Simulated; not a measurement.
Runs of the program on LiBr. Symmetry: Fm-3m, No. 225, cubic system. Conventional cell: a = 5.501 Å, b = 5.501 Å, c = 5.501 Å, α = 90.00°, β = 90.00°, γ = 90.00°. Br (site symmetry m-3m) has 6 Li at 2.75 Å as nearest neighbours. Li (site symmetry m-3m) has 6 Br at 2.75 Å as nearest neighbours.

```tsv
task	level	potentials or basis	spin	cell	k mesh	cutoff (eV)	smearing	points for each segment of the path	mesh quality	gap on the mesh (eV)	pressure (GPa)	moment (μB)
band structure	revPBE	PseudoDojo standard (PBE files)	non-collinear, ferromagnetic start, SOC	as given	8 × 8 × 8	1007	gaussian 0.05 eV	14	not flagged	(b)	1.5	0.00
relaxation of cell and atoms	BLYP+D3(BJ)-ATM	built-in PAW	SOC, no magnetisation	relaxed	8 × 8 × 8	420	gaussian 0.15 eV	-	not flagged	5.33	0.0	-
single point	BLYP	built-in PAW	SOC, no magnetisation	atoms moved at random, drawn with an rms of 0.05 Å	6 × 6 × 6	420	fermi-dirac 0.1 eV	-	not flagged	4.91	1.8	-
density of states	BPBE+D3(BJ)	built-in PAW	collinear, ferromagnetic start	as given	8 × 8 × 8	420	cold 0.05 eV	-	not flagged	(a)	-3.7	0.00
band structure	HSE03	built-in PAW	off	as given	4 × 4 × 4	420	fixed	4	coarse	5.94	-0.2	-
```

**Question.** Estimate the missing entries.

**Answer.** (a) 4.99; (b) 4.93.

Caveats: some runs use coarse meshes; the PAW data sets come from PBE, with cores solved anew for the run's functional, which leaves a small shift of forces and pressure (some runs); the starting moments weren't kept (some runs); the thresholds are loose for stress (some runs); the potentials were made for another functional, which shifts forces and pressure (some runs); the plane-wave basis is chosen anew once the cell has moved, so the energies of steps on either side of that aren't comparable (some runs); the dispersion damping was fitted for another functional or another form of the correction (some runs).

A k mesh can miss the band edges, and rows without SOC leave out spin-orbit coupling on Br.

Runs at the PBE level aren't shown here.

Cost: 5 timed runs behind this (inputs of 2 atoms) took 4.3 s to 2 min of wall time each (median 25 s), on one thread of Arm Neoverse V1. For example: BLYP single point with spin-orbit coupling, 25 s; HSE03 band structure, 83 s; revPBE band structure with spin-orbit coupling, 2 min. Launch command: `dft run input.yaml --threads 1 --pin off --max-ram 2560MiB --backend cpu --events-out ev --progress --plain --runs-dir out`. Each time covers all that its run computed. The hosts were shared with other jobs. The program was a development build.
